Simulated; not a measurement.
## CdS (Hawleyite) under changes of volume

One of the cells (24.808 Å³/atom); the others are scaled copies at fixed shape and fractional positions:

```
Cd S
1.0
     0.00000    2.91650    2.91650
     2.91650    0.00000    2.91650
     2.91650    2.91650    0.00000
Cd S
1 1
Direct
  0.00000 0.00000 0.00000
  0.75000 0.75000 0.75000
```

- Program: an electronic-structure code
- Functional: r2SCAN
- Potentials or basis: all-electron LAPW, scalar-relativistic
- Cutoff: 246 eV (chosen from the basis error)
- Basis error allowed: 0.001 eV/atom
- k mesh: 8 × 8 × 8
- Occupations: fermi-dirac, width 0.05 eV
- Spin: no spin polarisation

```tsv
volume (Å³/atom)	energy over the lowest point (meV/atom)	pressure (GPa)	gap on the mesh (eV)
23.319	36.78	6.2	1.74
23.815	20.37	4.4	1.69
24.312	?	?	?
24.808	2.46	1.5	1.60
25.304	0.00	0.2	1.56
25.800	1.22	-1.0	1.51
26.296	5.81	-2.0	1.47
```

Task: What does the run at 24.312 Å³/atom give?

Result: Energy over the lowest point 9.11 meV/atom; pressure 2.9 GPa; gap on the mesh 1.65 eV.

Worked out: A Birch-Murnaghan fit of order 3 (a polynomial in V^(-2/3)) to the other rows has its minimum at 25.38 Å³/atom with B0 = V·E''(V) = 60 GPa and B' = 4.5. It gives 9.09 meV/atom at 24.312 Å³/atom, against the run's 9.11, and -dE/dV = 2.9 GPa, against 2.9. A straight line through the other rows of the gap, of slope -2.24 eV per unit of ln V (its deformation potential), gives 1.65 eV, against the run's 1.65.

Energies are extrapolated to zero smearing.

Spin-orbit coupling on Cd is left out.

Run times: 7 timed runs behind this (r2SCAN single point; inputs of 2 atoms) took 14 to 15 s of wall time each (median 14 s), on one thread of Arm Neoverse V1. Launch command: `dft run input.yaml --threads 1 --pin off --max-ram 3072MiB --backend cpu --events-out ev --progress --plain --runs-dir out`. The hosts were shared with other jobs. The program was a development build.
